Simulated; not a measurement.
# LaRuSi (LaSiRu-type): from the first guess to the electronic structure, part 3 of 3

Task: find the zero-pressure cell of LaRuSi (LaSiRu-type) and describe its electrons.

DFT r²SCAN, scalar-relativistic, plane waves, PAW (the target; the first runs use scalar-relativistic PBE). Earlier steps stand in the parts before.

### Step 5. Stepping to 21.594 Å³/atom, shape and atoms relaxed

input.yaml

```yaml
crystal:
  lattice:
    - [4.2462684985, 0.0, 0.0]
    - [0.0, 4.2462684985, 0.0]
    - [0.0, 0.0, 7.1855529989]
  atoms:
    - { symbol: La, position: [0.5, 0.0, 0.6857094117] }
    - { symbol: La, position: [0.0, 0.5, 0.3142905883] }
    - { symbol: Si, position: [0.5, 0.0, 0.1625582083] }
    - { symbol: Si, position: [0.0, 0.5, 0.8374417917] }
    - { symbol: Ru, position: [0.0, 0.0, 0.0] }
    - { symbol: Ru, position: [0.5, 0.5, 0.0] }
basis:
  ecutwfc: 500
  ecutrho_ratio: 4
kpoints:
  mp_grid: { grid: [8, 8, 4] }
hamiltonian:
  xc: r2scan
scf:
  occupations: { method: gaussian, width: 0.05 }
output:
  forces: true
  stress: true
  eigenvalues: true
relax:
  f_tol: 0.01
  max_steps: 40
  cell: { stress_tol: 0.1, fix: [volume] }
```

Started as:

```console
$ dft run input.yaml --threads 4 --pin off --max-ram 8192MiB --backend cpu --events-out ev --progress --plain --runs-dir out
```

Log, shortened:

```text
Warning: RAYON_NUM_THREADS=4 ignored (pool sized by the plan → 4); use --threads N
[...]
Pseudopotentials: kind: paw
Pseudopotential: La, paw, valence charge 11, recommended cutoff 500 eV (meta_gga), La.paw
Pseudopotential: Si, paw, valence charge 4, recommended cutoff 500 eV (meta_gga), Si.paw
Pseudopotential: Ru, paw, valence charge 16, recommended cutoff 500 eV (meta_gga), Ru.paw
Functional definition: r2SCAN
[...]
Crystal: 6 atoms, lattice volume = 129.561 Å³
[...]
    - [0.0, 0.0, 7.189358332489023]
  atoms:
    - { symbol: La, position: [0.5, -1.8455330858734776e-39, 0.6861505987492295] }
    - { symbol: La, position: [1.5317924612745688e-37, 0.5, 0.31384940125077054] }
    - { symbol: Si, position: [0.5, -1.8455330858734776e-39, 0.16238311131930278] }
    - { symbol: Si, position: [-3.506512863158672e-38, 0.5, 0.8376168886806971] }
    - { symbol: Ru, position: [-6.828472417730013e-38, -1.8455330858729768e-39, 2.2335672989516447e-35] }
    - { symbol: Ru, position: [0.5, 0.5, -4.4671345979032884e-36] }
```

Run time: 33 s. Hardware: 4 threads of Arm Neoverse V2, shared host; peak memory 0.85 GiB.

Relaxation path:

```tsv
step	energy from step 1 (meV/atom)	largest force component (eV/Å)	pressure (GPa)	volume (Å³/atom)
1	0.0	0.025	-0.10	21.594
2	0.0	0.038	0.13	21.594
3	0.0	0.004	0.02	21.594
4	0.0	0.004	0.02	21.594
```

Step 1 is the start. Step 2 was tried and not accepted. Step 4 repeats the geometry before it on a plane-wave basis chosen anew for the final cell, which leaves the energy as it was.

Result: volume 21.594 Å³/atom, pressure 0.02 GPa, metallic.

### Step 6. The volume search in one table

```tsv
step	level	mesh	relaxed	volume (Å³/atom)	pressure (GPa)
2	PBE	6×6×4	all	21.630	-0.05
3	r²SCAN	8×8×4	shape, atoms	21.630	-0.14
4	r²SCAN	8×8×4	shape, atoms	21.543	0.19
5	r²SCAN	8×8×4	shape, atoms	21.594	0.02
```

How the cell compares, before and after:

| cell as typed | before | after | change |
| --- | --- | --- | --- |
| a (Å) | 4.225 | 4.245 | +0.5 % |
| b (Å) | 4.225 | 4.245 | +0.5 % |
| c (Å) | 7.102 | 7.189 | +1.2 % |
| volume (Å³/atom) | 21.128 | 21.594 | +2.2 % |
| shortest distance (Å) | 2.451 | 2.422 | -1.2 % |
| space group | P4/nmm | P4/nmm | same |

### Step 7. A single point with the electronic structure

input.yaml

```yaml
crystal:
  lattice:
    - [4.245144573, 0.0, 0.0]
    - [0.0, 4.245144573, 0.0]
    - [0.0, 0.0, 7.1893583325]
  atoms:
    - { symbol: La, position: [0.5, 0.0, 0.6861505987] }
    - { symbol: La, position: [0.0, 0.5, 0.3138494013] }
    - { symbol: Si, position: [0.5, 0.0, 0.1623831113] }
    - { symbol: Si, position: [0.0, 0.5, 0.8376168887] }
    - { symbol: Ru, position: [0.0, 0.0, 0.0] }
    - { symbol: Ru, position: [0.5, 0.5, 0.0] }
basis:
  ecutwfc: 500
  ecutrho_ratio: 4
kpoints:
  mp_grid: { grid: [8, 8, 4] }
  band_path:
    path:
      - [[0.0, 0.0, 0.0], [0.0, 0.5, 0.0], [0.5, 0.5, 0.0], [0.0, 0.0, 0.0], [0.0, 0.0, 0.5], [0.0, 0.5, 0.5], [0.5, 0.5, 0.5], [0.0, 0.0, 0.5]]
      - [[0.0, 0.5, 0.0], [0.0, 0.5, 0.5]]
      - [[0.5, 0.5, 0.0], [0.5, 0.5, 0.5]]
    npoints: 14
hamiltonian:
  xc: r2scan
scf:
  occupations: { method: gaussian, width: 0.05 }
  n_extra_bands: 26
output:
  forces: true
  stress: true
  eigenvalues: true
  populations: true
  hubbard: { sites: [{ species: La, l: f }] }
  dos: { projected: true, de: 0.02, nscf_kmesh: { grid: [12, 12, 6] } }
  bader: true
  write_density: true
  write_potential: true
  elf: true
  volumetric_format: npy
```

Started as:

```console
$ dft run input.yaml --threads 4 --pin off --max-ram 8192MiB --backend cpu --events-out ev --progress --plain --runs-dir out
```

Log:

```text
Warning: RAYON_NUM_THREADS=4 ignored (pool sized by the plan → 4); use --threads N
La: projections on atomic orbitals take those of the free atom [Kr 4d10] 4f0 5s2 5p6 5d1 6s2, of charge +0.00 (hamiltonian.pseudopotentials.projection_atoms); the dataset's partial waves leave at most 1.9e-5 of an orbital's norm unspanned inside its sphere
scf.n_extra_bands = 26 over 31 filled bands (N_el = 62.0): the run solves 57 bands
[... 11 set-up lines as earlier in the session ...]
Crystal: 6 atoms, lattice volume = 129.561 Å³
Basis set: ecut = 500 eV, 3291 PW (Γ), exchange–correlation on 128×128×216 points (64 copies of the dense FFT grid, shifted against one another)
Bands: 57, of which v1, the nominal top of the filled ones, is band 31 counted from 1 (30 counted from 0)
[... 2 set-up lines as earlier in the session ...]
k-points: 45 of 256
[... 13 set-up lines as earlier in the session ...]
SCF iter   1: F=—  HF=-25593.885525 eV  |F-HF|=—  |Δ(HF+E_count)|=         —  Δρ=9.42e-3  dr2=2.61e-1  dr2_τ=5.58e-2  ethr=1.77e-3  ⟨swp⟩=5.3  Hψ=9543  notcnv=0  defer=270
preconditioner: auto → Resta (q_TF=auto, 2.413 Å⁻¹)  ε∞=5.1  [insulator: Δε(μ)=0.058 eV  Ē_g=10.431 eV  σ=0.050 eV  W_gap=0.58  n_scr=36 (ndim 8)  ℏωp=21.1 eV  f_vac=0.000  D(μ)=2.45/eV (n_scr^D=16)  ε∞_Penn≈5.1]
SCF iter   2: F=—  HF=-25593.992703 eV  |F-HF|=—  |Δ(HF+E_count)|=   1.07e-1  Δρ=6.44e-3  dr2=6.01e-2  dr2_τ=1.09e-2  ethr=4.21e-4  ⟨swp⟩=2.9  Hψ=4182  notcnv=0  defer=945
preconditioner: auto → Kerker (q_TF=auto, 2.413 Å⁻¹)  [metal: Δε(μ)=0.043 eV  Ē_g=10.236 eV  σ=0.050 eV  W_gap=0.43  n_scr=36 (ndim 8)  ℏωp=21.1 eV  f_vac=0.000  D(μ)=2.89/eV (n_scr^D=16)]
SCF iter   3: F=—  HF=-25593.988909 eV  |F-HF|=—  |Δ(HF+E_count)|=   3.79e-3  Δρ=2.85e-3  dr2=1.60e-2  dr2_τ=7.81e-4  ethr=9.70e-5  ⟨swp⟩=2.0  Hψ=2383  notcnv=0  defer=945
SCF iter   4: F=—  HF=-25593.987606 eV  |F-HF|=—  |Δ(HF+E_count)|=   1.30e-3  Δρ=1.22e-3  dr2=2.13e-3  dr2_τ=3.97e-5  ethr=2.57e-5  ⟨swp⟩=2.1  Hψ=2077  notcnv=0  defer=945
SCF iter   5: F=—  HF=-25593.987688 eV  |F-HF|=—  |Δ(HF+E_count)|=   8.15e-5  Δρ=3.87e-4  dr2=2.08e-4  dr2_τ=4.35e-6  ethr=3.44e-6  ⟨swp⟩=2.8  Hψ=2710  notcnv=0  defer=945
SCF iter   6: F=—  HF=-25593.987737 eV  |F-HF|=—  |Δ(HF+E_count)|=   4.88e-5  Δρ=9.84e-5  dr2=3.55e-5  dr2_τ=2.94e-7  ethr=3.36e-7  ⟨swp⟩=2.0  Hψ=2510  notcnv=0  defer=945
SCF iter   7: F=—  HF=-25593.987752 eV  |F-HF|=—  |Δ(HF+E_count)|=   1.56e-5  Δρ=3.40e-5  dr2=3.03e-6  dr2_τ=7.40e-8  ethr=5.73e-8  ⟨swp⟩=2.0  Hψ=3411  notcnv=0  defer=945
SCF iter   8: F=—  HF=-25593.987755 eV  |F-HF|=—  |Δ(HF+E_count)|=   3.00e-6  Δρ=9.17e-6  dr2=2.86e-7  dr2_τ=2.70e-9  ethr=4.89e-9  ⟨swp⟩=2.0  Hψ=2604  notcnv=0  defer=945
SCF iter   9: F=-25593.987756 eV  HF=-25593.987756 eV  |F-HF|=7.73e-9  |Δ(HF+E_count)|=   1.78e-7  Δρ=3.21e-6  dr2=2.68e-8  dr2_τ=8.17e-10  ethr=1.61e-10  ⟨swp⟩=14.4  Hψ=19828  notcnv=0
SCF 1 converged in 9 iterations: F = -25593.987756 eV  dr2 = 2.68e-8
NSCF: frozen V_eff on 129 k-points
NSCF: frozen V_eff on 112 k-points
SCF converged after 9 iterations
Free energy (F): -25593.987756 eV
Harris-Foulkes:  -25593.987756 eV  (|F-HF|=7.73e-9)
Internal energy: -25593.984238 eV  (E = F + TS)
E sigma→0 (E₀):  -25593.985997 eV
Entropy (-TS):   -0.003517 eV (-0.586 meV/atom)
Fermi energy:    13.326385 eV
--- Per-component energies (eV) ---
  E_band       = -430.542798
  E_kinetic    = 1504.632669
  E_local      = -6443.906506  (includes V_loc(G=0)·N_el)
  E_nonlocal   = 924.192233
  E_hartree    = 2537.899149
  E_xc         = -739.900721
  E_vxc        = -960.596469  (∫ρ·V_xc dr)
  E_paw        = -18873.172342  (= ΣΔE_a)
  E_vpaw       = -589.233953  (= ΣTr[D̂ρ^β])
  E_aug_tail   = 0.000182  (compensation charges beyond the density's cutoff)
  E_vtau       = 58.582860  (kinetic-family band-sum trace: ∫τ·v_τ [+ j·A + Jᵃ·Aᵃ] dr)
  E_ewald      = -4503.091149
  E_core_change = -0.637752  (= ΣΔE_core)
  E_smearing   = -0.003517  (= −TS)
  E_closure    = 0.000000  (closes the sum)
  Σ components = -25593.987756   (vs F -25593.987756, Δ=0.00e0)
--- Forces (eV/Å), atoms counted from 1 ---
  atom   1  La     0.00000000     0.00000000    -0.00131075
  atom   2  La     0.00000000     0.00000000     0.00131075
  atom   3  Si    -0.00000000     0.00000000    -0.00373321
  atom   4  Si    -0.00000000     0.00000000     0.00373321
  atom   5  Ru     0.00000000     0.00000000    -0.00000000
  atom   6  Ru     0.00000000     0.00000000     0.00000000
  max |Σ_I F_I| component: 1.08e-19 eV/Å
--- Stress (GPa, compression-positive) ---
        0.012802       0.000000       0.000000
        0.000000       0.012802       0.000000
        0.000000       0.000000       0.030035
  P = ⅓ Tr σ = 0.0185 GPa (0.185 kbar)
--- Band table (eV; the first three rows and the last of 45) ---
  k-point 0: bands = ["-61.0136", "-60.9802", "-30.4307", "-30.4307", "-30.2384", "-30.2384", "-30.1861", "-30.1360", "-20.3032", "-20.2326", "-3.9124", "-3.6233", "-3.6233", "-3.5238", "-3.4708", "-3.4708", "3.7189", "4.8295", "8.5048", "9.2361", "9.2361", "9.4125", "9.4491", "10.7257", "11.0796", "11.0796", "12.8203", "12.8203", "12.8901", "13.1420", "13.7251", "14.0844", "14.3257", "14.5646", "15.3511", "15.3511", "15.4472", "15.5602", "15.5602", "15.8055", "15.9101", "16.0421", "16.0421", "16.1066", "16.1121", "16.2032", "16.2032", "16.2983", "16.3816", "16.6510", "16.9874", "17.4002", "17.4002", "18.1733", "18.1733", "18.3753", "18.5168"]
  k-point 1: bands = ["-61.0136", "-60.9802", "-30.4307", "-30.4307", "-30.2384", "-30.2384", "-30.1861", "-30.1359", "-20.2995", "-20.2364", "-3.8746", "-3.6306", "-3.6306", "-3.5735", "-3.4632", "-3.4632", "3.8379", "4.8453", "8.4259", "9.0652", "9.2386", "9.2386", "9.4135", "10.8337", "11.0610", "11.0610", "12.8727", "12.8932", "12.8932", "13.0453", "13.1018", "14.3473", "14.5646", "15.0533", "15.2126", "15.2126", "15.6377", "15.6377", "15.8047", "15.9022", "15.9443", "15.9780", "15.9780", "16.0420", "16.1224", "16.2285", "16.2285", "16.2947", "16.3774", "16.6296", "16.8498", "16.8498", "17.2713", "18.4597", "18.5857", "18.5857", "19.2112"]
  k-point 2: bands = ["-61.0136", "-60.9802", "-30.4307", "-30.4307", "-30.2384", "-30.2384", "-30.1862", "-30.1360", "-20.2952", "-20.2407", "-3.8181", "-3.6420", "-3.6373", "-3.6373", "-3.4562", "-3.4562", "3.9723", "4.8508", "8.4123", "8.6554", "9.2413", "9.2413", "9.4145", "10.9715", "11.0414", "11.0414", "12.5800", "12.9060", "12.9818", "12.9818", "13.0123", "14.5646", "14.6924", "15.0227", "15.0227", "15.5746", "15.7795", "15.7795", "15.8041", "15.8725", "15.8725", "15.8995", "16.0188", "16.1229", "16.1321", "16.1713", "16.2699", "16.2699", "16.3241", "16.5995", "16.5995", "17.0104", "17.4489", "18.7023", "18.7023", "19.1763", "19.2633"]
  k-point 44: bands = ["-60.9967", "-60.9967", "-30.4604", "-30.4604", "-30.2180", "-30.2180", "-30.1592", "-30.1592", "-20.2340", "-20.2340", "-3.9108", "-3.9108", "-3.7006", "-3.7006", "-3.6364", "-3.6364", "5.1931", "5.1931", "8.1411", "8.1411", "10.4915", "10.4915", "10.8387", "10.8387", "11.1384", "11.1384", "11.8179", "11.8179", "12.2972", "12.2972", "12.6847", "12.6847", "14.3869", "14.3869", "15.0816", "15.0816", "15.7950", "15.7950", "15.8471", "15.8471", "15.8971", "15.8971", "16.0448", "16.0448", "16.0705", "16.0705", "16.1297", "16.1297", "16.1308", "16.1308", "18.1758", "18.1758", "18.3781", "18.3781", "19.1866", "19.1866", "19.2874"]
--- Löwdin populations: 6 sites ---
  site symbol       q [e]
     0     La     10.8123
     1     La     10.8123
     2     Si      4.0892
     3     Si      4.0892
     4     Ru     15.9391
     5     Ru     15.9391
  spilling = 0.005141 (of n_electrons = 62.000000)
--- Bader charges: 6 sites ---
  site symbol  charge [e]  shift [e]
     0     La      1.2504     0.0000
     1     La      1.2504     0.0000
     2     Si     -0.2658     0.0063
     3     Si     -0.2658     0.0063
     4     Ru     -0.9846     0.0063
     5     Ru     -0.9846     0.0063
  estimated error of the sums over rays = 6.3e-4 e
--- Occupation matrices: 2 shells (Löwdin-built; ε = 2.00e-2, provisional) ---
  La0 f_4F: site group C4v (4mm)
  La0 f_4F -      Tr n = 0.0914  λ = 0.012 0.012 0.012 0.012 0.014 0.014 0.016  [7× z3 0.14 E(0.57)]
  La1 f_4F: site group C4v (4mm)
  La1 f_4F -      Tr n = 0.0914  λ = 0.012 0.012 0.012 0.012 0.014 0.014 0.016  [7× z3 0.14 E(0.57)]
  Tr n, λ and their labels are of the run-group-symmetrised matrices; stabiliser: 32 of 32 elements of G0×{1,Θ} (closed), max defect 5.8e-17 at τ = 4.2e-3
```

Wall time 46 s (4 threads of Arm Neoverse V2, shared host); peak memory 1.1 GiB.

Read off: volume 21.594 Å³/atom, pressure 0.02 GPa, metallic.

Levels next to the Fermi level at the named points, in eV from the Fermi level:

```tsv
point	filled	empty
Γ	-0.51 -0.44 -0.18	0.40 0.76 1.00
X	-1.26 -0.46 -0.46	1.32 1.32 2.11
M	-1.03 -0.34 -0.34	0.56 0.56 1.81
Z	-0.34 -0.34 -0.31	1.24 1.37 1.70
R	-1.99 -1.22 -1.22	0.45 0.45 0.84
A	-1.03 -0.64 -0.64	1.06 1.06 1.75
```

Bands that cross the Fermi level on the path (counted from 0), with the number of crossings: 30: 8, 31: 5.

Counts of states by energy window, in eV from the Fermi level:

```tsv
from	to	total	La 4f	Ru 4d	La 5d	Si 3p
-7	-6	0.00	0.00	0.00	0.00	0.00
-6	-5	0.44	0.00	0.17	0.05	0.13
-5	-4	3.50	0.02	1.57	0.35	1.05
-4	-3	6.07	0.04	3.35	0.60	1.60
-3	-2	5.14	0.06	3.03	0.48	1.12
-2	-1	6.80	0.11	4.57	0.98	0.77
-1	0	3.89	0.10	1.47	1.45	0.50
0	1	3.63	0.25	0.59	1.95	0.42
1	2	5.66	1.23	1.71	1.70	0.59
2	3	25.73	22.65	0.85	1.45	0.36
3	4	5.65	2.54	0.39	2.16	0.25
4	5	5.42	0.44	0.29	3.53	0.46
```

Below -7 eV the file holds 4.0 more states, down to its end at -10 eV.

The projection uses the shells of the potentials' files: it has no valence p orbitals on Ru, so such weight is missing from the shares.

Density in a lattice plane of the grid's cell (edges 4.25 and 7.19 Å, at 0.000 of the third edge), which holds La and Si and Ru.

Ten even steps from ' ' (0.05 e/Å³) to '@' (10.04 e/Å³):
```
%%**--                  --**
::::                      ::
                            
            ......          
          ..........        
          ..........        
          ..........        
          ..........        
                            
                            
                            
                            
                            
                            
                            
                            
                            
::::..                  ..::
%%**--                  --**
@@%%==..              ..==%%
```
Columns run along the first of these edges and rows up along the second, over one cell in 14 and 20 even steps from the bottom left corner. Atoms in the plane (fractional): La at (0.50, 0.69), Si at (0.50, 0.16), Ru at (0.00, 0.00).

ELF in the same plane.

Values, 12 rows by 8 columns:
```
0.64 0.53 0.25 0.17 0.09 0.17 0.25 0.53
0.26 0.28 0.19 0.40 0.60 0.40 0.19 0.28
0.33 0.17 0.52 0.82 0.50 0.82 0.52 0.17
0.15 0.10 0.72 0.66 0.01 0.66 0.72 0.10
0.16 0.09 0.47 0.84 0.81 0.84 0.47 0.09
0.27 0.17 0.09 0.17 0.26 0.17 0.09 0.17
0.16 0.21 0.34 0.45 0.47 0.45 0.34 0.21
0.15 0.24 0.58 0.84 0.90 0.84 0.58 0.24
0.33 0.42 0.67 0.74 0.68 0.74 0.67 0.42
0.26 0.35 0.66 0.37 0.65 0.37 0.66 0.35
0.64 0.52 0.43 0.58 0.26 0.58 0.43 0.52
0.14 0.68 0.30 0.47 0.48 0.47 0.30 0.68
```
Columns run along the first of these edges and rows up along the second, over one cell in 8 and 12 even steps from the bottom left corner. Atoms in the plane (fractional): La at (0.50, 0.69), Si at (0.50, 0.16), Ru at (0.00, 0.00).

Both are smooth fields of the valence electrons: close to the nuclei they are not physical.

Maxima of ELF outside the ion cores: 0.90 beside Si, off the lines to its neighbours, 1.0 Å from Si.

### Step 8. What came out

The summary covers parts 1 to 3. Changes of volume or cell count from the first structure of part 1.

| quantity | value |
| --- | --- |
| space group | P4/nmm (No. 129) |
| conventional cell | a = 4.245 Å, b = 4.245 Å, c = 7.189 Å, α = 90.00°, β = 90.00°, γ = 90.00° |
| volume | 21.594 Å³/atom |
| pressure | 0.02 GPa |
| gap | none (metal) |
| states at the Fermi level | about 3.5 (mean within 0.5 eV; 5.3 at the level itself) per eV per cell |
| Bader charges | La +1.25; Si -0.27; Ru -0.98 e |
| highest ELF outside the cores | 0.90, about 1.0 Å from Si |

From the first run shown, the volume went from 21.13 to 21.59 Å³/atom (+2.2 %) in 4 runs, where the pressure is zero within 0.02 GPa. Bands cross the Fermi level, so it is a metal at this level; the largest share of the states at the Fermi level is La 5d (55 % of the projected weight). The Bader partition leaves La most positive, at +1.25 e.
